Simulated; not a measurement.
CuAu: the effect of functional

The system is CuAu.

```
Au Cu
1.0
     1.47136    0.84949    4.33965
    -1.47136    0.84949    4.33965
     0.00000   -1.69898    4.33965
Au Cu
1 1
Direct
  0.00000 0.00000 0.00000
  0.50000 0.50000 0.50000
```

The cell comes from a database or a generator and needn't be the stable form of this composition.

The cell isn't the ideal one: volume scaled by 1.06.

Alike in all runs:

* Program: an electronic-structure code
* Task: single point
* Potentials or basis: all-electron LAPW, scalar-relativistic
* Cutoff: 261 eV (chosen from the basis error)
* Basis error allowed: 0.001 eV/atom
* k mesh: 11 × 11 × 11
* Occupations: fermi-dirac, width 0.05 eV
* Spin: no spin polarisation

```tsv
functional	pressure (GPa)
LDA	-18.2
PBEsol	-14.0
r2SCAN	?
```

Problem. What does the run with functional r2SCAN give?

Solution. Pressure -10.9 GPa.

Time and hardware: 3 timed runs behind this (inputs of 2 atoms) took 52 to 69 s of wall time each, on one thread of Intel Xeon at 2.7 GHz. The hosts were shared, and the program was a development build.
